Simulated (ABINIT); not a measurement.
Here is an ABINIT 10.8.3 (patched build) calculation.

File run.abi:

```
pp_dirpath "./"
pseudos "Si.LDA_PW-JTH.xml, C.LDA_PW-JTH.xml"

acell 3.0815713524 3.0815713524 3.0815713524 Angstrom
rprim
     0.0000000000     0.7071067812     0.7071067812
     0.7071067812     0.0000000000     0.7071067812
     0.7071067812     0.7071067812     0.0000000000
ntypat 2
znucl 14 6
natom 2
typat 1 2
xred
     0.0000000000     0.0000000000     0.0000000000
     0.7500000000     0.7500000000     0.7500000000

ecut 20.0
pawecutdg 40.0

kptopt 1
ngkpt 6 6 6
nshiftk 1
shiftk 0.0 0.0 0.0

ixc 7

nband 8
occopt 3
tsmear 0.00183747

nstep 100
tolvrs 1.0e-9

iomode 3
prtwf 0
prteig 0
prtebands 0
enunit 1
prtden 1
prtvha 1
prtvclmb 1
prtpot 1
```

Potentials or basis: JTH PAW LDA v2.0.

Run with:

```bash
$ abinit run.abi > log 2>&1
```

(1) Estimate the band gap on the k mesh.

(2) What does it give for the pressure?

## Answers

(1) 1.31 eV, indirect (least direct gap 4.53 eV).

(2) -4.6 GPa.

**The experiment to reproduce.**

“Insight into the structural, elastic and electronic properties of a new orthorhombic 6O-SiC polytype”, 2020, pmc:7200658 quotes, for a bulk crystal of SiC: band gap 2.4 eV (indirect).

Measured gap of SiC: 2.4 eV (indirect; quoted in “Insight into the structural, elastic and electronic properties of a new orthorhombic 6O-SiC polytype”, 2020, pmc:7200658). This calculation gives 1.31 eV (-1.09 eV). The value is that of LDA on a finite k mesh, which can miss the band edges, without temperature or zero-point motion. Semilocal functionals fall short of measured gaps as a rule.

Run time: the LDA single point behind this (2 atoms in its input) needed 3 s of wall time on one thread of Arm Neoverse V1. The host was shared with other jobs.
